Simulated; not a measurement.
**V2H under pressure: fit and missing row**

V2H, C2/m, a = 4.423 Å, b = 2.932 Å, c = 4.427 Å, β = 97.2°. The structure is a COD entry; whether it is the stable form wasn't checked. The program: r2SCAN, PAW, 500 eV, Γ-centred 18×18×10 mesh on 3 atoms, Gaussian smearing 0.10 eV; no spin polarisation. Cell and atoms are relaxed at each pressure, and no other structure is tried, so the rows at high pressure may lie past a change of phase.

```tsv
V (Å³/atom)	P (GPa)
?	89.99
7.963	50.00
8.578	25.00
8.999	12.00
9.315	3.99
9.447	1.01
9.493	0.00
9.541	-1.01
```

Q: Take V0 = 9.493 Å³/atom, fit the third-order Birch–Murnaghan form to the other rows, and predict the missing volume.

A: With the Eulerian strain f = ½[(V0/V)^(2/3) − 1] and y = P/[3f(1 + 2f)^(5/2)], the form is the line y = B0 + 1.5 B0 (B0′ − 4) f. Rows (f, y): 0.06215, 200.1; 0.03495, 201.4; 0.01813, 201.8; 0.00635, 202.9; 0.00162, 206.1; -0.00168, 202.1. Means f = 0.02025, y = 202.40; Σ(Δf)² = 0.002997, ΣΔfΔy = -0.1791; the slope is their ratio. y = 203.6 − 59.75 f GPa, so B0 = 203.6 GPa and B0′ = 4 + 2 × (-59.75)/(3 × 203.6) = 3.80. P = 89.99 GPa is met at f = 0.09725 (y = 197.79), so V = V0 (1 + 2f)^(−3/2) = 7.271 Å³/atom. The run gave 7.272 Å³/atom, so the fit is 0.001 Å³/atom too low, within twice the rms miss on the fitted rows (0.0008 Å³/atom). The form still works here, 78 % of the fitted range beyond its end.

Cost: 8 runs of about 32 core-minutes in all, on Arm Neoverse V1 (shared hosts).